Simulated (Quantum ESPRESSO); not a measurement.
## Pd: band structure with PBEsol

The system is Pd.

```
Pd
1.0
     0.00000    1.94650    1.94650
     1.94650    0.00000    1.94650
     1.94650    1.94650    0.00000
Pd
1
Direct
  0.00000 0.00000 0.00000
```

* Program: Quantum ESPRESSO 7.5
* Task: band structure
* Functional: PBEsol
* Potentials or basis: PseudoDojo 0.4 FR PBEsol standard
* Cutoff: 1116 eV
* Density cutoff: 4463 eV
* k mesh: 12 × 12 × 12
* Occupations: fermi-dirac, width 0.05 eV
* Spin: spin-orbit coupling, no magnetisation
* Mixing beta: 0.5
* Most SCF iterations: 120
* SCF threshold: 2e-10 Ry

```json
{
  "Band gap on the k mesh": "none (metal or under the smearing width)"
}
```

Levels at the corners of the path, in eV from the Fermi level:
```csv
point,band 15,band 16,band 17,band 18,band 19,band 20,band 21,band 22
Γ,-2.68,-2.68,-1.19,-1.19,-1.19,-1.19,17.34,17.34
X,0.18,0.18,0.47,0.47,3.24,3.24,10.72,10.72
W,-1.30,-1.30,0.31,0.31,8.65,8.65,9.02,9.02
K,-0.95,-0.95,-0.14,-0.14,7.03,7.03,8.05,8.05
Γ,-2.68,-2.68,-1.19,-1.19,-1.19,-1.19,17.34,17.34
L,-0.11,-0.11,0.09,0.09,0.91,0.91,7.27,7.27
U,-0.95,-0.95,-0.14,-0.14,7.03,7.03,8.05,8.05
W,-1.30,-1.30,0.31,0.31,8.65,8.65,9.02,9.02
L,-0.11,-0.11,0.09,0.09,0.91,0.91,7.27,7.27
K,-0.95,-0.95,-0.14,-0.14,7.03,7.03,8.05,8.05
U,-0.95,-0.95,-0.14,-0.14,7.03,7.03,8.05,8.05
X,0.18,0.18,0.47,0.47,3.24,3.24,10.72,10.72
```

It took 89 s on 1 thread of AMD EPYC 7B13 (Zen 3) (shared host), peak memory 0.14 GiB.
